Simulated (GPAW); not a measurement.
Write an ASE script for GPAW 26.7.0 that does the following.

```yaml
Task: equation of state
Functional: r2SCAN
Potentials_or_basis: GPAW PAW data sets (gpaw-data 1.2.1)
Cutoff: 800 eV
Basis: pw
k_mesh: 10 × 10 × 10
Occupations: fermi-dirac, width 0.05 eV
Spin: no spin polarisation
Maxiter: 150
Eos_scales: "[0.94, 0.96, 0.98, 1.0, 1.02, 1.04, 1.06]"
```

Crystal: LiO.

```
CELL_PARAMETERS angstrom
2.53812 0.00000 0.00000
0.00000 2.53812 0.00000
0.00000 0.00000 2.53812
ATOMIC_POSITIONS crystal
O 0.00000 0.00000 0.00000
Li 0.50000 0.50000 0.50000
```

The cell comes from a database or a generator and needn't be the stable form of this composition.

The input as run:

run.py

```python
from ase import Atoms
from ase.eos import EquationOfState
from ase.io import Trajectory
from ase.units import GPa
from gpaw import GPAW, PW

atoms = Atoms(['O', 'Li'],
              cell=[[2.538121, 0.0, 0.0],
                    [0.0, 2.538121, 0.0],
                    [0.0, 0.0, 2.538121]],
              scaled_positions=[[0.0, 0.0, 0.0],
                                [0.5, 0.5, 0.5]],
              pbc=True)

traj = Trajectory('eos.traj', 'w')
volumes, energies = [], []
for x in [0.94, 0.96, 0.98, 1.0, 1.02, 1.04, 1.06]:
    a = atoms.copy()
    a.set_cell(atoms.cell * x**(1 / 3), scale_atoms=True)
    calc = GPAW(mode=PW(800),
                xc='MGGA_X_R2SCAN+MGGA_C_R2SCAN',
                kpts={'size': (10, 10, 10), 'gamma': True},
                occupations={'name': 'fermi-dirac', 'width': 0.05},
                nbands=11,
                convergence={'density': 1e-05, 'energy': 1e-05},
                maxiter=150,
                txt=f'eos-{x:.2f}.txt')
    a.calc = calc
    energies.append(a.get_potential_energy(force_consistent=True))
    volumes.append(a.get_volume())
    p = -a.get_stress()[:3].mean() / GPa
    calc.write(f'eos-{x:.2f}.gpw')
    traj.write(a)
    print(f'{x:.2f} {volumes[-1]:10.4f} A^3 {energies[-1]:14.6f} eV {p:9.3f} GPa', flush=True)

v0, e0, B = EquationOfState(volumes, energies, eos='birchmurnaghan').fit()
print(f'V0 = {v0:.4f} A^3, E0 = {e0:.6f} eV, B0 = {B / GPa:.2f} GPa')
```

Potentials or basis: GPAW PAW data sets (gpaw-data 1.2.1), pw.

The run is started by

```sh
$ OMP_NUM_THREADS=1 python run.py
```

Results of the run:

```
Equilibrium volume : 7.61 Å³/atom (rough: see the caveat)
Bulk modulus       : 94 GPa (rough)
```

Caveat: the data sets keep Ga 3d, Li 1s and Be 1s frozen, and some such compounds lay over 1.5 % in volume off other programs; the minimum lies near or beyond the end of the volumes run; the PAW data sets were made with another functional, which shifts forces and pressure a little.

It took 3.5 min on 1 thread of Arm Neoverse V2, on a shared host, peak memory 0.3 GiB.
